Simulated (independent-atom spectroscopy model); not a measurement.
**Simulated characterisation of CsSb₂F₇**

Density 4.74 g/cm³ (from a DFT-relaxed cell); formula mass 509 g/mol; mass fractions Cs 26.1 %, Sb 47.8 %, F 26.1 %.

**Photon attenuation.** Mixture-rule values, computed from tabulated elemental coefficients (Elam et al. 2002): photoabsorption, coherent and incoherent scattering.

| hν (keV) | μ/ρ (cm²/g) | half-value layer (mm) | photo (%) | coherent (%) | incoherent (%) |
| --- | --- | --- | --- | --- | --- |
| 10 | 118.6 | 0.0123 | 98.2 | 1.8 | 0.1 |
| 80 | 2.562 | 0.571 | 90.7 | 4.6 | 4.7 |
| 132 | 0.7205 | 2.03 | 77.7 | 6.8 | 15.6 |
| 140.5 | 0.6224 | 2.35 | 75.2 | 7.0 | 17.8 |
| 150 | 0.5360 | 2.73 | 72.4 | 7.2 | 20.4 |
| 155 | 0.4982 | 2.94 | 70.9 | 7.3 | 21.8 |
| 356 | 0.1267 | 11.5 | 27.1 | 6.1 | 66.9 |
| 511 | 0.09109 | 16.1 | 14.8 | 4.2 | 81.1 |
| 661.7 | 0.07572 | 19.3 | 9.5 | 3.0 | 87.4 |

**Photoelectron survey.** Simulated without chemical shifts from Dirac-Slater cross sections, dipole angular factors and TPP-2M paths; analyser transmission is flat. The TPP-2M gap parameter is set to 0, which shortens the paths if the solid is an insulator. At this photon energy non-dipole terms are ignored and TPP-2M is extrapolated. Listed are full shells bound by more than 14 eV, with kinetic energy above 150 eV and area above 1 % of the strongest (a doublet is listed only if both partners pass the cuts on binding and kinetic energy, and then whole if its stronger partner passes 1 %); Auger lines and the 2s levels of N, O and F are left out, and shallow levels are bands in real solids.

Conditions: photon energy 9251.7 eV, 54.7° between source and analyser.

| binding energy (eV) | assignment | relative intensity |
| --- | --- | --- |
| 95.6 | Sb 4p | 7.5 |
| 153.2 | Sb 4s | 4.3 |
| 161.3 | Cs 4p3/2 | 3.6 |
| 172.4 | Cs 4p1/2 | 2.1 |
| 232.3 | Cs 4s | 2.9 |
| 528.2 | Sb 3d5/2 | 5.9 |
| 537.5 | Sb 3d3/2 | 4.3 |
| 685.4 | F 1s | 12.2 |
| 726.6 | Cs 3d5/2 | 4.9 |
| 740.5 | Cs 3d3/2 | 3.6 |
| 766.4 | Sb 3p3/2 | 24.2 |
| 812.7 | Sb 3p1/2 | 14.0 |
| 940.0 | Sb 3s | 19.1 |
| 1003.0 | Cs 3p3/2 | 16.3 |
| 1071.0 | Cs 3p1/2 | 9.5 |
| 1211.0 | Cs 3s | 11.4 |
| 4132.0 | Sb 2p3/2 | 100.0 |
| 4380.0 | Sb 2p1/2 | 56.3 |
| 4698.0 | Sb 2s | 56.5 |
| 5012.0 | Cs 2p3/2 | 58.9 |
| 5359.0 | Cs 2p1/2 | 32.5 |
| 5714.0 | Cs 2s | 26.8 |

**X-ray fluorescence.** Calculated with the Sherman equation for a thick sample under monochromatic light: primary fluorescence only, ideal detector. Only a fixed set of main lines is modelled (Kα, Kβ; from Sc Lℓ, Lη, Lα, Lβ1-4,6,15, Lγ1-3; from Gd Mα and Mβ, which are rough), and Siegbahn partners within 80 eV are merged at their weighted mean. Lines under 1 keV or 0.3 % are left out.

Conditions: 17.479 keV photons, incidence 60°, take-off 40° from the surface.

| energy (keV) | assignment | relative intensity | depth (μm) |
| --- | --- | --- | --- |
| 3.188 | Sb Lℓ | 2.8 | 2.5 |
| 3.437 | Sb Lη | 1.3 | 3.0 |
| 3.604 | Sb Lα1,2 | 100.0 | 3.4 |
| 3.795 | Cs Lℓ | 3.3 | 3.9 |
| 3.844 | Sb Lβ1 | 60.9 | 4.0 |
| 3.915 | Sb Lβ3,4 | 46.2 | 4.2 |
| 3.980 | Sb Lβ6 | 0.98 | 4.3 |
| 4.101 | Sb Lβ2,15 | 17.2 | 4.6 |
| 4.142 | Cs Lη | 0.89 | 2.4 |
| 4.285 | Cs Lα1,2 | 58.5 | 2.6 |
| 4.349 | Sb Lγ1 | 5.3 | 2.7 |
| 4.600 | Sb Lγ2,3 | 5.4 | 2.4 |
| 4.620 | Cs Lβ1 | 32.0 | 2.4 |
| 4.690 | Cs Lβ3,4 | 20.1 | 2.5 |
| 4.781 | Cs Lβ6 | 0.45 | 2.3 |
| 4.935 | Cs Lβ2,15 | 8.7 | 2.5 |
| 5.281 | Cs Lγ1 | 5.0 | 2.4 |
| 5.549 | Cs Lγ2,3 | 4.5 | 2.5 |

The depth is the 1/e sampling depth of each line in this geometry.
